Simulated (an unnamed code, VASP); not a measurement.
## SrTe: VASP beside the unnamed code

Contents of INCAR:

```
PREC = Accurate
ENCUT = 520
EDIFF = 1E-6
ISMEAR = 0
SIGMA = 0.05
LREAL = F
LASPH = T
NELM = 100
ALGO = Fast
ISIF = 2
LWAVE = F
LCHARG = T
GGA = PE
LELF = T
LVHAR = T
NBANDS = 15
```

Contents of KPOINTS:

```
regular mesh
0
Gamma
  8 8 8
```

Contents of POSCAR:

```
SrTe
1.0
    4.0879160000      0.0000000000      0.0000000000
    0.0000000000      4.0879160000      0.0000000000
    0.0000000000      0.0000000000      4.0879160000
Sr Te
1 1
Direct
    0.0000000000      0.0000000000      0.0000000000
    0.4510753156      0.5000000000      0.5000000000
```

Input for the unnamed code:

```yaml
crystal:
  lattice:
    - [4.087916, 0.0, 0.0]
    - [0.0, 4.087916, 0.0]
    - [0.0, 0.0, 4.087916]
  atoms:
    - { symbol: Sr, position: [0.0, 0.0, 0.0] }
    - { symbol: Te, position: [0.4510753156, 0.5, 0.5] }
basis:
  ecutwfc: 420
kpoints:
  mp_grid: { grid: [8, 8, 8] }
hamiltonian:
  xc: pbe
scf:
  occupations: { method: gaussian, width: 0.05 }
output:
  forces: true
  stress: true
  eigenvalues: true
```

Alike in both runs: task single point; functional PBE; k mesh 8 × 8 × 8; occupations gaussian, width 0.05 eV; no spin polarisation.

|  | VASP | unnamed code |
| --- | --- | --- |
| version | VASP 6.6.1 | unnamed code |
| potentials or method | VASP PAW PBE potentials, release 64 (Sr_sv, Te) | scalar-relativistic, plane waves, PAW |
| plane-wave cutoff (eV) | 520 | 420 |
| valence electrons in the cell | 16 | 26 |

The unnamed code gave:

```
gap on the k mesh at the Fermi level (eV) : 0.54
least direct gap on the mesh (eV)         : 0.54
pressure (GPa)                            : 0.3
rms of the force components (eV/Å)        : 0.111
```

What did VASP give for the same quantities?

gap on the k mesh at the Fermi level (eV): 0.52; least direct gap on the mesh (eV): 0.52; pressure (GPa): 0.4; rms of the force components (eV/Å): 0.113.

Atom by atom the forces differ by 0.002 eV/Å (rms over components). With one functional, cell and mesh, what is left measures potentials, basis and numerics. The two sets of potentials don't hold the same shells in valence.

Caveats: spin-orbit coupling is left out, which moves the levels of the heavy elements. A k mesh can miss the band edges.
